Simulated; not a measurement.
A run of the program:

File input.yaml:

```yaml
crystal:
  lattice:
    - [4.25, -1.584, 0.0]
    - [4.25, 1.584, 0.0]
    - [-3.6613405039, 0.0, 6.5065921737]
  atoms:
    - { symbol: W, position: [0.1582, 0.1582, 0.7065] }
    - { symbol: W, position: [0.8418, 0.8418, 0.2935] }
    - { symbol: P, position: [0.4012, 0.4012, 0.6032] }
    - { symbol: P, position: [0.5988, 0.5988, 0.3968] }
    - { symbol: P, position: [0.862, 0.862, 0.9759] }
    - { symbol: P, position: [0.138, 0.138, 0.0241] }
hamiltonian:
  xc: pbesol
  pseudopotentials: { kind: paw }
kpoints:
  mp_grid: { grid: [9, 9, 4] }
  band_path:
    path:
      - [[0.5, 0.5, -0.5], [0.0, 0.0, 0.0], [0.0, 0.0, 0.5]]
      - [[0.5, 0.5, 0.0], [0.0, 0.0, 0.0], [0.0, -0.5, 0.0]]
      - [[0.5, 0.0, -0.5], [0.0, 0.0, 0.0], [0.0, -0.5, 0.5]]
      - [[0.5, 0.0, 0.0], [0.0, 0.0, 0.0]]
    npoints: 14
scf:
  occupations: { method: fermi_dirac, width: 0.05 }
  n_extra_bands: 15
output:
  forces: true
  stress: true
  eigenvalues: true
  fatbands: true
```

Potentials or basis: built-in PAW.

The run is started by

```console
$ dft run input.yaml --threads 2 --pin off --max-ram 5632MiB --backend cpu --events-out ev --progress --plain --runs-dir out
```

Hardware: 2 threads of Arm Neoverse V1, with other jobs on the host.

How long does it take, and how much memory?

Run time: 16 s on 2 threads of Arm Neoverse V1, with other jobs on the host, peak memory 0.52 GiB. Counts: scf iterations 6, plane waves 1737, k points 95, bands 39.
